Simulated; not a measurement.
## What moves the field gradients of ZrS2?

Cell of run 1: a Materials Project structure (computed, not necessarily an observed phase), taken as it stands.

```yaml
crystal:
  lattice:
    - [3.69138, 0.00000, 0.00000]
    - [-1.84569, 3.19683, 0.00000]
    - [0.00000, 0.00000, 6.04108]
  atoms:
    - { symbol: Zr, position: [0.00000, 0.00000, 0.00000] }
    - { symbol: S, position: [0.66667, 0.33333, 0.76209] }
    - { symbol: S, position: [0.33333, 0.66667, 0.23791] }
```

Atom numbers follow the list; atoms alike are taken as one site, whose name carries the number of the first.

Relaxed positions (PBE, cell held):

```
CELL_PARAMETERS angstrom
3.69138 0.00000 0.00000
-1.84569 3.19683 0.00000
0.00000 0.00000 6.04108
ATOMIC_POSITIONS crystal
Zr 0.00000 0.00000 0.00000
S 0.66667 0.33333 0.76141
S 0.33333 0.66667 0.23859
```

All runs are DFT with the program (plane waves and PAW, scalar-relativistic unless spin–orbit coupling is named, Γ-centred meshes, Fermi–Dirac smearing where given) in this cell.

Run 1: PBE, atoms as given; 420 eV, 10×10×6 k-points, smearing 0.01 eV.
Run 2: r2SCAN, atoms as given; 500 eV, 10×10×6 k-points, smearing 0.01 eV.
Run 3: PBE, atoms relaxed; 420 eV, 10×10×6 k-points, smearing 0.01 eV.
Run 4: r2SCAN, at the relaxed atoms; 500 eV, 10×10×6 k-points, smearing 0.01 eV.

```json
{"run": "1", "Zr V_zz (η)": "-0.51 (0.00)", "S V_zz (η)": "-0.27 (0.00)"}
{"run": "2", "Zr V_zz (η)": "-0.29 (0.00)", "S V_zz (η)": "-0.24 (0.00)"}
{"run": "3", "Zr V_zz (η)": "?", "S V_zz (η)": "?"}
{"run": "4", "Zr V_zz (η)": "-0.34 (0.00)", "S V_zz (η)": "-0.22 (0.00)"}
```

V_zz in 10²¹ V/m².

Q: Estimate the row of run 3.

A: Zr: -0.57 (0.00); S: -0.25 (0.00). It lies nearest to run 1, from whose tensors on these sites it differs by 0.05 at most (largest principal value of the difference, on Zr). Taken one at a time, the functional (r2SCAN with its higher cutoff) moves the tensors on these sites by up to 0.23 (largest principal value of the change, on Zr), the positions of the atoms (as given or relaxed) by 0.05 (Zr).

Without spin–orbit coupling (the program notes it for Zr) the gradients can shift by some per cent, and by up to a factor of two, as the program warns. Without spin–orbit coupling (the program notes it for Zr) the gradients can shift by some per cent, and by up to a factor of two, as the program warns.

Cost: 4 timed runs behind this (inputs of 3 atoms) took 7.3 to 20 s of wall time each, on one thread of Arm Neoverse V2. Launch command: `dft run input.yaml --threads 1 --pin off --max-ram 3072MiB --backend cpu --events-out ev --progress --plain --runs-dir out`. The hosts were shared, and the program was a development build.
